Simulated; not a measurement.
# Debugging a calculation of Bi₂Te₃

The input below was meant for crystalline Bi₂Te₃, with PBEsol, plane waves and PAW.

```yaml
crystal:
  lattice:
    - [2.2085012539, 1.2750787934, 9.94667]
    - [-2.2085012539, 1.2750787934, 9.94667]
    - [0.0, -2.5501575869, 9.94667]
  atoms:
    - { symbol: Bi, position: [0.812, 0.812, 0.812] }
    - { symbol: Bi, position: [0.402, 0.402, 0.402] }
    - { symbol: Te, position: [0.611, 0.611, 0.611] }
    - { symbol: Te, position: [0.2, 0.2, 0.2] }
    - { symbol: Te, position: [0.0, 0.0, 0.0] }
basis:
  ecutwfc: 420
kpoints:
  mp_grid: { grid: [1, 1, 1] }
hamiltonian:
  xc: pbesol
scf:
  occupations: { method: gaussian, width: 0.1 }
output:
  forces: true
  stress: true
  eigenvalues: true
```

Command:

```bash
dft run input.yaml --threads 1 --pin off --max-ram 2560MiB --backend cpu --events-out ev --progress --plain --runs-dir out
```

Output, shortened (HF is the Harris–Foulkes energy, dr2 the density residual in eV):

```text
Pseudopotential: Bi, paw, valence charge 15, recommended cutoff 420 eV (normal)
Pseudopotential: Te, paw, valence charge 16, recommended cutoff 420 eV (normal)
Crystal: 5 atoms, lattice volume = 168.060 Å³
Basis set: ecut = 420 eV, 3279 PW (Γ), FFT grids on a1−a3, a2−a3, a3, exchange–correlation on 60×60×144 points (8 copies of the dense FFT grid, shifted against one another)
Bands: 47, of which v1, the nominal top of the filled ones, is band 39 counted from 1 (38 counted from 0)
Symmetry: 6 space group operations
Space group: R3m (ITA 160), of the structure as read, at distance tolerance 5.5e-5 Å
k-points: 1
PAW frozen core: Bi, regenerated for the run's functional, and the local potential with it (the file was generated under x = pbe(κ = 0.804, μ = 0.2195), c = pbe(β = 0.0667))
PAW frozen core: Te, regenerated for the run's functional, and the local potential with it (the file was generated under x = pbe(κ = 0.804, μ = 0.2195), c = pbe(β = 0.0667))
Initial density: superposition of atomic densities, corrected by the library's trained network
SCF iter   1: HF=-45171.602246 eV  Δρ=3.89e-2  dr2=1.87e1
SCF iter   2: HF=-45170.209466 eV  Δρ=1.99e-2  dr2=3.67e0
SCF iter   3: HF=-45170.033287 eV  Δρ=1.21e-2  dr2=9.59e-1
SCF iter   4: HF=-45169.971045 eV  Δρ=9.39e-3  dr2=9.87e-1
   ...
SCF iter  11: HF=-45169.944646 eV  Δρ=4.64e-5  dr2=1.12e-5
SCF iter  12: HF=-45169.944647 eV  Δρ=1.26e-5  dr2=9.75e-7
SCF iter  13: F=-45169.944647 eV  HF=-45169.944647 eV  Δρ=4.32e-6  dr2=7.54e-8
SCF 1 converged in 13 iterations: F = -45169.944647 eV  dr2 = 7.54e-8
SCF converged after 13 iterations
Free energy (F): -45169.944647 eV
E sigma→0 (E₀):  -45169.876986 eV
Entropy (-TS):   -0.135321 eV (-27.064 meV/atom)
Fermi energy:    9.531294 eV
--- Forces (eV/Å), atoms counted from 1 ---
  atom   1  Bi    -0.00000000    -0.00000000     3.31640298
  atom   2  Bi     0.00000000     0.00000000    -3.04183842
  atom   3  Te    -0.00000000    -0.00000000     2.13486233
  atom   4  Te     0.00000000     0.00000000    -2.29944327
  atom   5  Te     0.00000000     0.00000000    -0.10988151
--- Stress (GPa, compression-positive) ---
       39.570733      -0.000000      -0.000000
       -0.000000      39.570733       0.000000
       -0.000000       0.000000      -3.710069
  P = ⅓ Tr σ = 25.1438 GPa (251.438 kbar)
```

Question: Which fault does the input hold?
A. One k-point for a metal
B. Lattice vectors in bohr read as angstrom
C. An unconverged density accepted at the iteration limit
D. Too few SCF iterations allowed
E. Spin-orbit coupling without non-collinear spin

Answer: A. One point can't sample a Fermi surface. The cure is a converged mesh.

Fix:

```diff
 kpoints:
-  mp_grid: { grid: [1, 1, 1] }
+  mp_grid: { grid: [12, 12, 12] }
```

The mended run converges, with a pressure of -0.82 GPa, a largest force of 1.170 eV/Å, no gap. The faulty run's energy lay 3.68 eV per atom higher.

The mended run took 2.1 min on 1 thread of Intel(R) Xeon(R) Platinum 8488C (Sapphire Rapids), on a shared host, peak memory 1.2 GiB.

This form isn't the usual stable structure of the compound. Closed-shell ions balance this formula, and semilocal functionals make gaps too small, so «metal» can mean here that the functional has closed a real gap.